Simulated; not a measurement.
# HfTe2: single point with PBE

Crystal: HfTe2.

```
Hf Te
1.0
     3.99240    0.00000    0.00000
    -1.99620    3.45752    0.00000
     0.00000    0.00000    7.03236
Hf Te
1 2
Direct
  0.00000 0.00000 0.00000
  0.66667 0.33333 0.75270
  0.33333 0.66667 0.24730
```

The cell is a database's computed one.

| Item | Value |
| --- | --- |
| Program | unnamed code |
| Task | single point |
| Functional | PBE |
| Potentials or basis | built-in PAW |
| Cutoff | 500 eV |
| Density cutoff | 2000 eV |
| k mesh | 8 × 8 × 4 |
| Occupations | fermi-dirac, width 0.05 eV |
| Spin | no spin polarisation |

| Property | Result |
| --- | --- |
| Pressure | 0.7 GPa |
| Largest force | 0.222 eV/Å |
| Band gap on the k mesh | none (metal or under the smearing width) |

Forces in eV/Å, atoms in the order of the input:
```
Hf   0.000  0.000  0.000
Te   0.000  0.000 -0.222
Te   0.000  0.000  0.222
```

Stress tensor (GPa, compression positive):
```
0.29 0.00 0.00
0.00 0.29 0.00
0.00 0.00 1.48
```

Levels at points of the mesh, in eV from the Fermi level:
```
             k point  band 26  band 27  band 28  band 29  band 30  band 31  band 32  band 33
  (0.00, 0.00, 0.00)    -2.21    -0.24     0.29     0.29     0.85     0.87     0.87     3.98
 (0.00, 0.00, -0.50)    -2.17    -2.17     0.16     0.16     0.86     0.86     1.33     4.30
 (0.00, -0.50, 0.00)    -2.62    -2.34    -2.22    -1.29     0.11     2.33     2.34     3.41
(0.00, -0.50, -0.50)    -2.59    -2.34    -1.36    -1.06    -0.08     2.33     2.35     3.77
```

Run time: 6 s on 2 threads of Arm Neoverse V2, with other jobs on the host, peak memory 0.45 GiB.

Caveat: this functional lacks dispersion, which binds the layers, so the pressure and a relaxed spacing across them are unreliable. Spin-orbit coupling is left out, which matters for the levels of Hf, Te.
